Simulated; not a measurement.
A crystal relaxed with r2SCAN has space group Pm-3m (No. 221) and a = 4.415 Å.

| atom | site | x | y | z |
| --- | --- | --- | --- | --- |
| Rb | 1a | 0.0000 | 0.0000 | 0.0000 |
| Cd | 1b | 0.5000 | 0.5000 | 0.5000 |
| Xx | 3c | 0.0000 | 0.5000 | 0.5000 |

With r2SCAN the valence top lies at R and the conduction bottom at Γ, 3.96 eV higher; the smallest vertical gap, at Γ, is 5.62 eV. HSE06 gives an indirect gap of 5.23 eV, from R to Γ; the least direct gap is 7.00 eV at Γ. Meshes: r2SCAN 6×6×6, HSE06 4×4×4. r2SCAN's ε∞ is 2.3 in all directions.

Problem. Which element is Xx?
A. H
B. F
C. Cl
D. Br

Solution. B. Xx is F: RbCdF3 (Pm-3m) from a database of computed structures. Rb is surrounded by 12 F at 3.12 Å; Cd is surrounded by 6 F at 2.21 Å; F is surrounded by 2 Cd at 2.21 Å and 4 Rb at 3.12 Å.

No spin polarisation and no zero-point or thermal motion.

Spin-orbit coupling is left out.

The meshes of the hybrids are coarse, so their gaps aren't converged to the digits shown.

Timing: 8 timed runs behind this (inputs of 5 atoms) needed 0.87 to 20 s of wall time each (median 4.8 s), on 4 threads of Arm Neoverse V2. Among them: r2SCAN single point, 2.4 s; HSE06 single point, 19 s. This isn't a like-for-like benchmark. The hosts were shared with other jobs. The program was a development build.
